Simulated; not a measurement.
## Run on NiAgSe2 (R3m) — field of 1000 T on the spins

These are results of DFT, PBEsol, all-electron LAPW, scalar-relativistic, not measurements.

Command: `dft run input.yaml --threads 2 --pin off --max-ram 6144MiB --backend cpu --events-out ev --progress --plain --runs-dir out`

```yaml
crystal:
  lattice:
    - [1.8206491174, 1.051152258, 6.9203226147]
    - [-1.8206491174, 1.051152258, 6.9203226147]
    - [0.0, -2.102304516, 6.9203226147]
  atoms:
    - { symbol: Ni, position: [0.002859, 0.002859, 0.002859], spin: 0.05 }
    - { symbol: Ag, position: [0.851072, 0.851072, 0.851072] }
    - { symbol: Se, position: [0.727681, 0.727681, 0.727681] }
    - { symbol: Se, position: [0.274388, 0.274388, 0.274388] }
magnetization:
  spin_polarized: true
  magnetic_field: 1000
kpoints:
  mp_grid: { grid: [8, 8, 8] }
scf:
  occupations: { method: fermi_dirac, width: 0.05 }
  convergence: { dr2_threshold: 1.0e-10 }
  lower_state_search: "off"
hamiltonian:
  xc: pbesol
  pseudopotentials: { kind: all_electron, lapw: { basis_error: 0.001 } }
output:
  forces: true
  stress: true
  eigenvalues: false
```

Output:

```
settings of this run that can trade accuracy for cost: output.eigenvalues: false. Do not mix this run's numbers with those of runs without the same settings; the input reference describes each key
LAPW: plane waves up to 9.156 Å⁻¹, error target 1.0e-3 eV per atom; small_component_spin mean_spin; Ni in spheres of 1.229 Å, 18 of its electrons in bands, Dirac shells []; Se in spheres of 1.195 Å, 24 of its electrons in bands, Dirac shells []; Ag in spheres of 1.274 Å, 29 of its electrons in bands, Dirac shells [] (how accurate: hamiltonian.pseudopotentials.lapw.basis_error, Limitations)
Engine: dft
Pseudopotentials: kind: all_electron
Pseudopotential: Ni, LAPW, valence charge 18, lapw/all_electron/scalar/gaussian/Ni, Koelling and Harmon's equation, gaussian nucleus
Pseudopotential: Ag, LAPW, valence charge 29, lapw/all_electron/scalar/gaussian/Ag, Koelling and Harmon's equation, gaussian nucleus
Pseudopotential: Se, LAPW, valence charge 24, lapw/all_electron/scalar/gaussian/Se, Koelling and Harmon's equation, gaussian nucleus
Functional definition: PBEsol
  exchange = pbesol_x
  correlation = pbesol_c
Crystal: 4 atoms, lattice volume = 79.464 Å³
Basis set: ecut = 319.41634988994923 eV, 1011 PW (Γ), FFT grids on a1−a3, a2−a3, a3, exchange–correlation at level 2
Bands: 58, of which v1, the nominal top of the filled ones, is band 48 counted from 1 (47 counted from 0)
Symmetry: 6 space group operations
Space group: R3m (ITA 160), of the structure as read, at distance tolerance 4.3e-5 Å
Magnetic group: BNS 160.65 (UNI 1295), of the structure as read, at distance tolerance 4.3e-5 Å
k-points: 65 of 512 (time reversal used)
Non-local potential: Ni, projectors of the file, none
Non-local potential: Ag, projectors of the file, none
Non-local potential: Se, projectors of the file, none
Initial density: superposition of atomic densities (chi_scale 0.1, normalization cell)
Starting moments: Σ|m| = 0.05 μB on 1 of 4 sites
Magnetic field: 1000 T along the axis of the moments, on the spin alone (57.8838 meV per μB along it)
Initial wavefunctions: plane waves of lowest kinetic energy (no species holds an atomic orbital)
Functional: x = pbesol(κ = 0.804, μ = 0.12345679012345678), c = pbesol(β = 0.046)
iter 1 solved again at ethr=1.21e-2 eV; its pass at ethr=1.00e-1 eV (dr2=1.15e1 eV) is discarded
SCF iter   1: F=—  HF=-318100.463496 eV  |F-HF|=—  |Δ(HF+E_count)|=         —  Δρ=3.04e-2 (↑2.89e-2 ↓3.04e-2)  dr2=1.15e1  dr2_m=1.42e-3  M=0.188 μB ∫|m|=0.188 μB  β_m=0.30  ethr=1.21e-2  ⟨swp⟩=2.0  Hψ=46030  notcnv=0
preconditioner: auto → Kerker (q_TF=auto, 2.811 Å⁻¹)  [metal: Δε(μ)=0.004 eV  Ē_g=11.044 eV  σ=0.050 eV  W_gap=0.02  n_scr=30 (ndim 8)  ℏωp=23.9 eV  f_vac=0.133  D(μ)=3.04/eV (n_scr^D=28)]
spin=Collinear: Kerker preconditioning applied to the charge; magnetization (m = ρ↑ − ρ↓) channel mixes plain (no charge-response kernel on spin).
SCF iter   2: F=—  HF=-318100.893991 eV  |F-HF|=—  |Δ(HF+E_count)|=   4.30e-1  Δρ=2.71e-2 (↑2.34e-2 ↓2.71e-2)  dr2=3.27e0  dr2_m=3.60e-3  M=0.237 μB ∫|m|=0.237 μB  β_m=1.00  ethr=1.21e-2  ⟨swp⟩=2.0  Hψ=21279  notcnv=0
[...]
the basis was enlarged: its passes take 712.8 KiB over the memory plan, 2 of 2 planned eigensolver slots
[...]
SCF iter  20: F=—  HF=-318098.282052 eV  |F-HF|=—  |Δ(HF+E_count)|=   1.80e-8  Δρ=2.98e-6 (↑2.58e-6 ↓2.98e-6)  dr2=7.86e-8  dr2_m=8.79e-11  M=0.290 μB ∫|m|=0.297 μB  β_m=0.53  ethr=2.29e-10  ⟨swp⟩=2.0  Hψ=21713  notcnv=0
SCF iter  21: F=—  HF=-318098.282052 eV  |F-HF|=—  |Δ(HF+E_count)|=   9.60e-9  Δρ=5.59e-7 (↑5.59e-7 ↓5.40e-7)  dr2=1.16e-9  dr2_m=1.30e-12  M=0.290 μB ∫|m|=0.297 μB  β_m=0.75  ethr=8.28e-11  ⟨swp⟩=2.0  Hψ=21713  notcnv=0
SCF iter  22: F=—  HF=-318098.282052 eV  |F-HF|=—  |Δ(HF+E_count)|=  8.73e-10  Δρ=6.09e-7 (↑4.17e-7 ↓6.09e-7)  dr2=2.53e-9  dr2_m=1.06e-11  M=0.290 μB ∫|m|=0.297 μB  β_m=0.75  ethr=1.28e-11 (applied; sched 1.22e-12)  ⟨swp⟩=2.0  Hψ=21713  notcnv=0
SCF iter  23: F=—  HF=-318098.282052 eV  |F-HF|=—  |Δ(HF+E_count)|=  8.73e-10  Δρ=2.40e-7 (↑2.40e-7 ↓2.27e-7)  dr2=3.76e-10  dr2_m=8.46e-14  M=0.290 μB ∫|m|=0.297 μB  β_m=0.66  ethr=1.28e-11 (applied; sched 1.22e-12)  ⟨swp⟩=2.0  Hψ=21713  notcnv=0
SCF iter  24: F=—  HF=-318098.282052 eV  |F-HF|=—  |Δ(HF+E_count)|=  1.16e-10  Δρ=9.75e-8 (↑7.11e-8 ↓9.75e-8)  dr2=6.67e-11  dr2_m=7.63e-13  M=0.290 μB ∫|m|=0.297 μB  β_m=0.83  ethr=1.28e-11 (applied; sched 1.00e-12)  ⟨swp⟩=2.0  Hψ=21713  notcnv=0
SCF iter  25: F=-318098.282052 eV  HF=-318098.282052 eV  |F-HF|=1.16e-10  |Δ(HF+E_count)|=  1.16e-10  Δρ=5.11e-8 (↑4.43e-8 ↓5.11e-8)  dr2=3.59e-11  dr2_m=1.62e-13  M=0.290 μB ∫|m|=0.297 μB  ethr=1.28e-11 (applied; sched 1.00e-12)  ⟨swp⟩=2.0  Hψ=21713  notcnv=0
SCF 1 converged in 25 iterations: F = -318098.282052 eV  dr2 = 3.59e-11
SCF converged after 25 iterations
Magnetization: 0.2904 μB (47.6452 up, 47.3548 down)
Absolute magnetization: 0.2974 μB (∫|ρ↑−ρ↓|)
Spin contamination: 0.0020 ħ² per cell (⟨S²⟩ above its minimum at these occupations)
Per-site moments (μB) at R_I (Å): [(0.17715433520622526, 1.2290934558816764), (0.01739742639696118, 1.2740794018956254), (0.02763652690370222, 1.195242473826276), (0.02322024025039582, 1.195242473826276)]
Free energy (F): -318098.282052 eV
Harris-Foulkes:  -318098.282052 eV  (|F-HF|=1.16e-10)
Internal energy: -318098.264282 eV  (E = F + TS)
E sigma→0 (E₀):  -318098.273167 eV
Entropy (-TS):   -0.017769 eV (-4.442 meV/atom)
Fermi energy:    11.919022 eV
--- Per-component energies (eV) ---
  E_band       = -7237.031589
  E_kinetic    = 328443.891319
  E_xc         = -10391.800346
  E_zeeman     = -0.016808  (= −μ_B·B·M)
  E_electrostatic = -636150.338447  (all electrons and nuclei)
  E_smearing   = -0.017769  (= −TS)
  E_closure    = 0.000000  (closes the sum)
  E_atoms      = -318078.988715  (free atoms, spherical and without spin; not in F)
  Σ components = -318098.282052   (vs F -318098.282052, Δ=0.00e0)
  Basis errors (estimates in eV, not in F): energy 4.5e-4 per atom: plane waves 3.9e-4 (2.2e-4 summed), levels above the bands 2.3e-87, relativity 8.8e-9, radial functions 6.6e-5, core shells 2.2e-7; eigenvalues (radial functions only) 1.5e-6; not estimated: angular momenta, meshes, grids; target (lapw.basis_error) 1.0e-3; muffin-tin radii Ni 1.229 Å, Se 1.195 Å, Ag 1.274 Å
--- Forces (eV/Å), atoms counted from 1 ---
  atom   1  Ni    -0.00000000    -0.00000000     0.02084286
  atom   2  Ag     0.00000000    -0.00000000     0.02961001
  atom   3  Se     0.00000000    -0.00000000    -0.10820811
  atom   4  Se     0.00000000    -0.00000000     0.05775553
  max |Σ_I F_I| component: 2.92e-7 eV/Å
--- Stress (GPa, compression-positive) ---
       -4.332151       0.000000       0.000000
        0.000000      -4.332151      -0.000000
        0.000000      -0.000000      -5.136957
  P = ⅓ Tr σ = -4.6004 GPa (-46.004 kbar)
settings of this run that can trade accuracy for cost: output.eigenvalues: false. Do not mix this run's numbers with those of runs without the same settings; the input reference describes each key
```

Site moments (μB): Ni1 0.18, Ag2 0.02, Se3 0.03, Se4 0.02. Cell moment 0.29 μB.

The magnetic group in the log treats spin as a scalar label, without spin–orbit coupling.

The runs typed with the search for lower states off end where their start leads. None of this fixes the real material's magnetic order: only patterns that fit the cell were computed, without spin fluctuations and on one mesh and smearing, with a functional that can overstate moments.

It took 2.6 min on 2 threads of Intel(R) Xeon(R) 6975P-C (Granite Rapids), with other jobs on the host, peak memory 1.2 GiB.
